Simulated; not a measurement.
## Does relaxation matter for the field gradients of BeH2O2?

Start: a COD entry, atoms as given.

Space group P2_12_12_1 (No. 19); a = 4.5356, b = 4.6317, c = 7.0379 Å.

```csv
site,Wyckoff,site symmetry,x,y,z
Be,4a,1,0.0309,0.7070,0.6264
H5,4a,1,0.2713,0.0973,0.5601
H9,4a,1,0.3525,0.4327,0.7791
O13,4a,1,0.1922,0.1083,0.0427
O17,4a,1,0.1553,0.4157,0.7297
```

One atom of each set is listed.

Computed with an electronic-structure code: DFT, PBE, plane waves and PAW, scalar-relativistic, 420 eV cutoff, Γ-centred 5×5×3 k-points, Fermi–Dirac smearing 0.02 eV.

The largest force at the start is 0.81 eV/Å. Relaxing the ions at fixed cell moves them by 0.139 Å at most (atom 15, O) and 0.117 Å rms.

```json
{"site": "Be", "moved (Å)": "0.087", "first shell before": "4 O at 1.63–1.64 Å", "first shell after": "4 O at 1.63–1.66 Å", "V_zz before (10²¹ V/m²)": "0.051", "η before": "0.28"}
{"site": "H5", "moved (Å)": "0.138", "first shell before": "1 O at 0.97 Å", "first shell after": "1 O at 0.99 Å", "V_zz before (10²¹ V/m²)": "3.88", "η before": "0.05"}
{"site": "H9", "moved (Å)": "0.109", "first shell before": "1 O at 0.96 Å", "first shell after": "1 O at 0.99 Å", "V_zz before (10²¹ V/m²)": "4.23", "η before": "0.04"}
{"site": "O13", "moved (Å)": "0.139", "first shell before": "1 H at 0.97 Å, 2 Be at 1.63 Å; also 1 H at 2.00 Å", "first shell after": "1 H at 0.99 Å, 2 Be at 1.65 Å; also 1 H at 1.83 Å", "V_zz before (10²¹ V/m²)": "11.00", "η before": "0.52"}
{"site": "O17", "moved (Å)": "0.105", "first shell before": "1 H at 0.96 Å, 2 Be at 1.63–1.64 Å; also 1 H at 1.97 Å", "first shell after": "1 H at 0.99 Å, 2 Be at 1.63–1.66 Å; also 1 H at 1.83 Å", "V_zz before (10²¹ V/m²)": "10.69", "η before": "0.49"}
```

Problem. What are V_zz and η after the relaxation?

Solution. 

```csv
site,V_zz after,η after,change of V_zz
Be,0.064,0.82,+0.01
H5,3.39,0.05,-0.49
H9,3.33,0.05,-0.90
O13,9.97,0.53,-1.03
O17,9.86,0.50,-0.83
```

The largest change of V_zz is on O13, from 11.00 to 9.97. In per cent, |V_zz| changes by -21 to -12 on H, -9 to -8 on O (all sites that start above 0.5). The bond to hydrogen gets longer (H–O from 0.96 to 0.99 Å), and the gradient at hydrogen falls steeply with it.

Before: At this cell the principal stresses reach 6 GPa in size with PBE, which can matter for small gradients.

Time and hardware: of two timed runs behind this (inputs of 20 atoms), the shorter took 8.1 s of wall time and the longer 28 s, on one thread of Intel Xeon 6975P-C (Granite Rapids). Launch command: `dft run input.yaml --threads 1 --pin off --max-ram 2560MiB --backend cpu --events-out ev --progress --plain --runs-dir out`. The hosts were shared with other jobs. The program was a development build.
